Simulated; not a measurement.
CaGaSiH, DFT, PBEsol, all-electron LAPW, scalar-relativistic, run on 1 thread of Arm Neoverse V2 on a shared host.

The cell is COD entry 4124017, as deposited and not checked against the literature; nothing was relaxed. The listed cell was then made from it by scaling, straining or moving an atom.

Command: `dft run input.yaml --threads 1 --pin off --max-ram 4096MiB --backend cpu --events-out ev --progress --plain --runs-dir out`

```yaml
crystal:
  lattice:
    - [4.104693302, 0.0, 0.0]
    - [-2.052346651, 3.5547686743, 0.0]
    - [0.0, 0.0, 4.778623372]
  atoms:
    - { symbol: Ca, position: [0.3333333333, 0.6666666667, 0.0] }
    - { symbol: Ga, position: [0.0, 0.0, 0.5568] }
    - { symbol: Si, position: [0.6666666667, 0.3333333333, 0.4337] }
    - { symbol: H, position: [0.0, 0.0, 0.925] }
kpoints:
  mp_grid: { grid: [8, 8, 6] }
  band_path:
    path:
      - [0.0, 0.0, 0.0]
      - [0.5, 0.0, 0.0]
      - [0.3333333333, 0.3333333333, 0.0]
      - [0.0, 0.0, 0.0]
      - [0.0, 0.0, 0.5]
      - [0.5, 0.0, 0.5]
      - [0.3333333333, 0.3333333333, 0.5]
      - [0.0, 0.0, 0.5]
      - [0.5, 0.0, 0.5]
    npoints: 5
scf:
  occupations: { method: fermi_dirac, width: 0.02 }
hamiltonian:
  xc: pbesol
  pseudopotentials: { kind: all_electron, lapw: { basis_error: 0.001 } }
output:
  forces: true
  stress: true
  eigenvalues: true
```

Q: How large is the problem that the program sets up?

A: 50 irreducible k-points, 1035 plane waves at Γ, 32 bands.

Q: About how long does it take, and how much memory does it use?

A: 81 s of wall time for 9 SCF iterations, with a peak of 0.51 GiB. Times on shared machines scatter by tens of per cent.
